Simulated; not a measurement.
Input for the program (plane-wave DFT, PAW):

```yaml
crystal:
  lattice:
    - [7.8665414453, 0.0, 0.0]
    - [0.0, 8.0154941106, 0.0]
    - [0.0, 0.0, 25.0747359992]
  atoms:
    - { symbol: Al, position: [0.25, 0.0, 0.3389866198] }
    - { symbol: Al, position: [0.25, 0.5, 0.3389866198] }
    - { symbol: Al, position: [0.75, 0.0, 0.3389866198] }
    - { symbol: Al, position: [0.75, 0.5, 0.3389866198] }
    - { symbol: Al, position: [0.5, 0.25, 0.3389866198] }
    - { symbol: Al, position: [0.5, 0.75, 0.3389866198] }
    - { symbol: Al, position: [0.0, 0.25, 0.3389866198] }
    - { symbol: Al, position: [0.0, 0.75, 0.3389866198] }
    - { symbol: Ti, position: [0.5, 0.0, 0.4145827906] }
    - { symbol: Ti, position: [0.5, 0.5, 0.4145827906] }
    - { symbol: Ti, position: [0.0, 0.0, 0.4145827906] }
    - { symbol: Ti, position: [0.0, 0.5, 0.4145827906] }
    - { symbol: Al, position: [0.75, 0.25, 0.4227658128] }
    - { symbol: Al, position: [0.75, 0.75, 0.4227658128] }
    - { symbol: Al, position: [0.25, 0.25, 0.4227658128] }
    - { symbol: Al, position: [0.25, 0.75, 0.4227658128] }
    - { symbol: Al, position: [0.5011152559, 0.2492539533, 0.498794107] }
    - { symbol: Al, position: [0.5011317206, 0.750710563, 0.498793453] }
    - { symbol: Al, position: [-0.0010224687, 0.2492586307, 0.4987965408] }
    - { symbol: Al, position: [-0.0010345126, 0.7507100181, 0.4987935042] }
    - { symbol: Ti, position: [0.7500919655, 1.49035e-05, 0.5049746418] }
    - { symbol: Ti, position: [0.7500609908, 0.4999498475, 0.5082578172] }
    - { symbol: Ti, position: [0.2500604533, -2.59928e-05, 0.5069686452] }
    - { symbol: Ti, position: [0.2500278565, 0.4999678104, 0.5025229513] }
    - { symbol: Al, position: [0.5047452368, -6.79561e-05, 0.5846743669] }
    - { symbol: Al, position: [0.5025346294, 0.4999767845, 0.5853705541] }
    - { symbol: Al, position: [-0.0046044405, -8.24065e-05, 0.5846623637] }
    - { symbol: Al, position: [-0.0023825485, 0.4999709236, 0.5853872324] }
    - { symbol: Al, position: [0.7500469751, 0.2445998723, 0.5843945333] }
    - { symbol: Al, position: [0.7500592318, 0.7552997937, 0.5843923386] }
    - { symbol: Al, position: [0.2500830268, 0.2480923527, 0.5848722316] }
    - { symbol: Al, position: [0.2500885912, 0.7517797026, 0.5848778787] }
    - { symbol: "N", position: [0.2500779298, 0.4999277182, 0.5919362039] }
basis:
  ecutwfc: 420
kpoints:
  mp_grid: { grid: [4, 4, 1] }
hamiltonian:
  xc: pbe
scf:
  occupations: { method: gaussian, width: 0.1 }
output:
  forces: true
efield:
  axis: 3
  dipole_correction: true
  ramp_width: 0.04
neb:
  images: 5
  f_tol: 0.05
  max_iterations: 50
  order_check: false
  constraints: [{ sites: [0, 1, 2, 3, 4, 5, 6, 7, 8, 9, 10, 11, 12, 13, 14, 15] }]
  final_atoms:
    - { symbol: Al, position: [0.25, 0.0, 0.3389866198] }
    - { symbol: Al, position: [0.25, 0.5, 0.3389866198] }
    - { symbol: Al, position: [0.75, 0.0, 0.3389866198] }
    - { symbol: Al, position: [0.75, 0.5, 0.3389866198] }
    - { symbol: Al, position: [0.5, 0.25, 0.3389866198] }
    - { symbol: Al, position: [0.5, 0.75, 0.3389866198] }
    - { symbol: Al, position: [0.0, 0.25, 0.3389866198] }
    - { symbol: Al, position: [0.0, 0.75, 0.3389866198] }
    - { symbol: Ti, position: [0.5, 0.0, 0.4145827906] }
    - { symbol: Ti, position: [0.5, 0.5, 0.4145827906] }
    - { symbol: Ti, position: [0.0, 0.0, 0.4145827906] }
    - { symbol: Ti, position: [0.0, 0.5, 0.4145827906] }
    - { symbol: Al, position: [0.75, 0.25, 0.4227658128] }
    - { symbol: Al, position: [0.75, 0.75, 0.4227658128] }
    - { symbol: Al, position: [0.25, 0.25, 0.4227658128] }
    - { symbol: Al, position: [0.25, 0.75, 0.4227658128] }
    - { symbol: Al, position: [0.4989087053, 0.249250786, 0.4988051851] }
    - { symbol: Al, position: [0.4989109203, 0.7507480787, 0.4988050067] }
    - { symbol: Al, position: [0.0010927238, 0.2492470911, 0.4988058653] }
    - { symbol: Al, position: [0.0010905043, 0.7507517678, 0.498805692] }
    - { symbol: Ti, position: [0.7499988648, 2.087e-07, 0.5069682198] }
    - { symbol: Ti, position: [0.7500043215, 0.4999957835, 0.5024930147] }
    - { symbol: Ti, position: [0.2500029829, -1.9178e-06, 0.5050415979] }
    - { symbol: Ti, position: [0.2499979571, 0.500002313, 0.5082231111] }
    - { symbol: Al, position: [0.4953343899, 5.7278e-06, 0.5846817888] }
    - { symbol: Al, position: [0.4974649085, 0.5000137102, 0.5853378544] }
    - { symbol: Al, position: [0.0046594029, 5.705e-06, 0.5846835198] }
    - { symbol: Al, position: [0.0025373001, 0.5000136666, 0.58534427] }
    - { symbol: Al, position: [0.749988798, 0.2481524244, 0.5848427715] }
    - { symbol: Al, position: [0.7499887618, 0.7518518832, 0.584839603] }
    - { symbol: Al, position: [0.2499941587, 0.2447059416, 0.5843917701] }
    - { symbol: Al, position: [0.2499941358, 0.7553037646, 0.5843904237] }
    - { symbol: "N", position: [0.7500030014, 0.4999951624, 0.5918898683] }
```

Run as
```bash
dft run input.yaml --threads 4 --pin off --max-ram 10240MiB --backend cpu --events-out ev --progress --plain --runs-dir out
```

All numbers below come from an electronic-structure code, DFT PBE, scalar-relativistic, plane waves, PAW.

Abridged output (final results; tables in files aren't shown):

```
Step failed. What follows is not a result of the run: it is the report of the last solve that finished, which converged after 8 SCF iterations.
Free energy (F): -33276.524375 eV
Harris-Foulkes:  -33276.524375 eV  (|F-HF|=7.49e-8)
Internal energy: -33276.439054 eV  (E = F + TS)
E sigma→0 (E₀):  -33276.481714 eV
Entropy (-TS):   -0.085321 eV (-2.585 meV/atom)
Fermi energy:    0.331423 eV
Dipole field:    D = 0.003763 V/Å  (p = 0.032880 e·Å, saw-weighted, corrected)
Work function:   Φ+ = 4.2587 eV   Φ− = 4.3531 eV
Levels:          The Fermi level and band energies are counted from a zero that moves with the ramp; work functions are not
--- Per-component energies (eV) ---
  E_band       = -2818.544306
  E_kinetic    = 2845.762570
  E_local      = -103518.628276  (includes V_loc(G=0)·N_el)
  E_nonlocal   = 372.466525
  E_hartree    = 50346.350881
  E_xc         = -1780.915419
  E_vxc        = -1729.541422  (∫ρ·V_xc dr)
  E_paw        = -19730.899488  (= ΣΔE_a)
  E_vpaw       = -1481.306188  (= ΣTr[D̂ρ^β])
  E_aug_tail   = 0.001044  (compensation charges beyond the density's cutoff)
  E_efield     = 0.000062  (sawtooth field / dipole correction)
  E_vefield    = 0.015434  (∫n·V_field dr)
  E_ewald      = 38189.423047
  E_smearing   = -0.085321  (= −TS)
--- Forces (eV/Å), atoms counted from 1 ---
  atom   1  Al    -0.04925399    -0.00003703    -0.19022540
  atom   2  Al    -0.03141134     0.00006989    -0.13103377
  atom   3  Al    -0.01295702     0.00001549    -0.12828509
  atom   4  Al     0.02028009     0.00005303    -0.09560853
  atom   5  Al     0.02557764    -0.01342133    -0.13013645
  atom   6  Al     0.02553349     0.01341650    -0.13021151
  atom   7  Al     0.02155993    -0.02025974    -0.13163068
  atom   8  Al     0.02160624     0.02027035    -0.13161277
  atom   9  Ti    -0.09585929    -0.00027421     0.38848582
  atom  10  Ti     0.03538372    -0.00037975     0.38776467
  atom  11  Ti     0.01923990    -0.00024248     0.40956552
  atom  12  Ti     0.02672485    -0.00040921     0.24564225
  atom  13  Al    -0.03064972     0.00975204    -0.02832496
  atom  14  Al    -0.03060990    -0.01003388    -0.02807884
  atom  15  Al    -0.00999211    -0.01661532    -0.06375664
  atom  16  Al    -0.00994620     0.01605649    -0.06343724
  atom  17  Al     0.14855478    -0.17359893    -0.15251122
  atom  18  Al     0.14837717     0.17327472    -0.15206790
  atom  19  Al     0.06345335     0.11889783     0.10010182
  atom  20  Al     0.06341842    -0.11953705     0.09997879
  atom  21  Ti     0.31632421    -0.00184883    -0.11677381
  atom  22  Ti    -0.32473680     0.00103409     0.12594395
  atom  23  Ti     0.11790644     0.00013524     0.03002589
  atom  24  Ti     0.01638050     0.00068044     0.24277035
  atom  25  Al     0.07227995     0.00003830     0.06301553
  atom  26  Al    33.30840742     0.00828427    -4.24486075
  atom  27  Al    -0.01266387     0.00091265    -0.04386768
  atom  28  Al    -0.07377310    -0.00042038    -0.00166243
  atom  29  Al    -0.01330275     0.00436433    -0.12627585
  atom  30  Al    -0.01424709    -0.00342752    -0.12667553
  atom  31  Al    -0.11195912     0.63565304     0.12698311
  atom  32  Al    -0.11200494    -0.63374256     0.12644954
  atom  33  N    -33.51759371    -0.00865995     3.87029125
--- Band table (eV; the first three rows and the last of 10) ---
  k-point 0: bands = ["-56.5041", "-56.4833", "-56.4594", "-56.3638", "-56.3609", "-56.3600", "-56.3282", "-56.3231", "-32.8516", "-32.8338", "-32.8263", "-32.7835", "-32.7779", "-32.7633", "-32.7547", "-32.7517", "-32.7306", "-32.7190", "-32.7163", "-32.7027", "-32.6761", "-32.6732", "-32.6726", "-32.6649", "-32.6060", "-32.5943", "-32.5938", "-32.5847", "-32.5805", "-32.5473", "-32.5467", "-32.5224", "-15.3698", "-8.8378", "-8.0030", "-7.3293", "-6.7937", "-6.7041", "-6.5945", "-6.0813", "-6.0157", "-5.9367", "-5.7150", "-5.6272", "-5.3252", "-5.2616", "-5.1761", "-4.7841", "-4.5327", "-4.3212", "-4.1103", "-4.0996", "-3.9241", "-3.8172", "-3.5393", "-3.2379", "-3.0302", "-2.8102", "-2.532 ...
  k-point 1: bands = ["-56.5041", "-56.4834", "-56.4594", "-56.3637", "-56.3608", "-56.3601", "-56.3282", "-56.3231", "-32.8497", "-32.8357", "-32.8263", "-32.7832", "-32.7779", "-32.7633", "-32.7547", "-32.7517", "-32.7306", "-32.7178", "-32.7148", "-32.7048", "-32.6764", "-32.6734", "-32.6732", "-32.6649", "-32.6060", "-32.5943", "-32.5938", "-32.5847", "-32.5805", "-32.5472", "-32.5468", "-32.5224", "-15.3695", "-8.7038", "-7.9635", "-7.6357", "-7.0942", "-6.6782", "-6.4686", "-6.1286", "-5.9182", "-5.8812", "-5.6652", "-5.5855", "-5.5266", "-5.2506", "-4.9052", "-4.7580", "-4.5841", "-4.3306", "-4.0450", "-3.9614", "-3.8274", "-3.6667", "-3.4854", "-3.2757", "-2.7723", "-2.5413", "-2.479 ...
  k-point 2: bands = ["-56.5041", "-56.4834", "-56.4594", "-56.3637", "-56.3608", "-56.3601", "-56.3282", "-56.3231", "-32.8471", "-32.8383", "-32.8263", "-32.7829", "-32.7779", "-32.7634", "-32.7547", "-32.7517", "-32.7306", "-32.7168", "-32.7106", "-32.7094", "-32.6766", "-32.6741", "-32.6732", "-32.6649", "-32.6060", "-32.5943", "-32.5938", "-32.5847", "-32.5805", "-32.5471", "-32.5469", "-32.5224", "-15.3692", "-8.3957", "-8.2258", "-7.7367", "-7.3358", "-6.4912", "-6.3969", "-6.1576", "-6.1402", "-5.9424", "-5.6100", "-5.5952", "-5.5043", "-5.2457", "-4.9104", "-4.7954", "-4.2592", "-4.1624", "-3.7190", "-3.7127", "-3.6925", "-3.6406", "-3.5536", "-3.2965", "-3.0096", "-2.7765", "-2.632 ...
  k-point 9: bands = ["-56.5041", "-56.4833", "-56.4594", "-56.3640", "-56.3606", "-56.3601", "-56.3282", "-56.3231", "-32.8471", "-32.8382", "-32.8252", "-32.7830", "-32.7694", "-32.7638", "-32.7622", "-32.7502", "-32.7310", "-32.7167", "-32.7105", "-32.7095", "-32.6766", "-32.6741", "-32.6718", "-32.6689", "-32.6064", "-32.5965", "-32.5945", "-32.5854", "-32.5782", "-32.5479", "-32.5465", "-32.5204", "-15.3685", "-7.8950", "-7.7945", "-7.7502", "-7.6087", "-7.2747", "-7.1662", "-7.0596", "-6.5204", "-5.6767", "-5.4529", "-5.1600", "-4.9519", "-4.7497", "-4.5202", "-4.2892", "-3.5932", "-3.5665", "-3.5177", "-3.3676", "-3.2479", "-3.2378", "-3.2194", "-3.1846", "-3.1362", "-2.9831", "-2.824 ...
End of that report.
Error: refused after 28 iterations: one_centre_occupation = 3.31e0 (threshold 2.00e0); read on the Al atom at site 25 (counted from 0), in its partial waves of l = 2. The loop had accepted its state. The figure is how many electrons the atom's PAW partial-wave expansion lays in one spin orbital inside its sphere. Of a state that the partial waves describe, at an atom whose sphere does not reach far into another's, it is at most what a level can hold: about one, and more with the corrected tetrahedra; the threshold leaves room over one. Most likely the run has filled a ghost state, a level that the dataset's projectors bind and the atom lacks (a dataset that is sound under one functional can  ...
```

No converged result was reached.

Time: 14 min on 4 threads of Intel(R) Xeon(R) 6975P-C (Granite Rapids), with other jobs on the host, peak memory 7.3 GiB.